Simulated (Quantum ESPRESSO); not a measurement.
CrSe2 under changes of volume

One of the cells (40.534 Å³/atom); the others are scaled copies at fixed shape and fractional positions:

```
Se Cr
1.0
     2.99617   -1.72889    0.00000
     2.99617    1.72889    0.00000
    -0.95370    0.00000   11.73764
Se Cr
2 1
Direct
  0.31327 0.31327 0.87295
  0.68673 0.68673 0.12705
  0.00000 0.00000 0.00000
```

```yaml
Program: Quantum ESPRESSO 7.5
Functional: PBE
Potentials_or_basis: SSSP 1.3 efficiency PBE
Cutoff: 748 eV
Density_cutoff: 5987 eV
k_mesh: 9 × 9 × 3
Occupations: fermi-dirac, width 0.05 eV
Spin: collinear spin, ferromagnetic start
Starting_moments: "[0.0, 0.0, 3.0] μB"
```

| volume (Å³/atom) | energy over the lowest point (meV/atom) | largest force (eV/Å) |
| --- | --- | --- |
| 38.102 | ? | ? |
| 38.913 | 7.91 | 0.426 |
| 39.724 | 1.72 | 0.210 |
| 40.534 | 0.00 | 0.012 |
| 41.345 | 2.25 | 0.175 |
| 42.156 | 8.10 | 0.344 |
| 42.966 | 17.14 | 0.500 |

Q: What does the run at 38.102 Å³/atom give?

A: Energy over the lowest point 19.14 meV/atom; largest force 0.660 eV/Å.

Worked out: A Birch-Murnaghan fit of order 3 (a polynomial in V^(-2/3)) to the other rows has its minimum at 40.47 Å³/atom with B0 = V·E''(V) = 40 GPa and B' = 4.5 at fixed shape and positions, which overstates the stiffness. It gives 19.07 meV/atom at 38.102 Å³/atom, against the run's 19.14.

Energies are extrapolated to zero smearing.

Caveats: only a ferromagnetic start was run, and an antiferromagnetic order may lie lower in energy.

Run times: 7 timed runs behind this (PBE single point; inputs of 3 atoms) took 2.7 to 2.8 min of wall time each (median 2.7 min), on 2 MPI ranks of Arm Neoverse V2. Launch command: `OMP_NUM_THREADS=1 mpirun -n 2 pw.x -nk 2 -in pw.in > pw.out`. The hosts were shared, so the times are rough.
